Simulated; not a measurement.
# CSe₂: what symmetry allows forces and stress to be

```
C Se
1.0
     3.68631   -3.06054    0.00000
     3.44673    2.77496    0.00000
     0.00000    0.00000    9.10137
C Se
2 4
Direct
  0.50000 0.50000 0.50000
  0.00000 0.00000 0.00000
  0.71893 0.28981 0.62215
  0.28107 0.71019 0.37785
  0.78107 0.21019 0.12215
  0.21893 0.78981 0.87785
```

Method: DFT PBE, scalar-relativistic, plane waves, PAW.

Plane waves to 420 eV, a k mesh through Γ of 6×6×4 on the computed 6-atom cell and Gaussian smearing (0.02 eV); no spin polarisation.

This distorted cell has space group P2_1/c, with 4 operations.

**Question.** Without a calculation: in which directions can each atom feel a force?

**Answer.** A force must be left unchanged by every operation that keeps its atom in place, so it lies in the space that those operations leave fixed. Atoms that the group maps onto each other feel forces of one size.
| atom | site symmetry | operations at the site | equivalent to atom | allowed force (Cartesian) |
| --- | --- | --- | --- | --- |
| C1 | -1 | 2 | 1 | none |
| C2 | -1 | 2 | 1 | none |
| Se3 | 1 | 1 | 3 | any direction |
| Se4 | 1 | 1 | 3 | any direction |
| Se5 | 1 | 1 | 3 | any direction |
| Se6 | 1 | 1 | 3 | any direction |

That leaves 3 independent force components of 18. A relaxation in this cell that keeps the symmetry moves the atoms in these directions alone.

**Question.** And the stress tensor?

**Answer.** It must be invariant under the point group, which leaves 4 independent components: yz, xz vanish.

**Question.** Do the computed values obey this?

**Answer.** Yes. Forces (eV/Å):
```
C1   0.000  0.000  0.000
C2   0.000  0.000  0.000
Se3  0.053 -0.860  0.749
Se4 -0.053  0.860 -0.749
Se5 -0.053  0.860  0.749
Se6  0.053 -0.860 -0.749
```

Stress (GPa, compression positive, xx yy zz yz xz xy): 0.48 4.44 3.47 0.00 0.00 -0.21. The program imposes the same operations on density, forces and stress, so this confirms the analysis and is no independent test of the calculation.

The cell holds molecules, and where no dispersion correction was added their binding is poorly described.

Run time: the PBE single point behind this (6 atoms in its input) took 17 s of wall time on one thread (processor not recorded). The program was a development build.
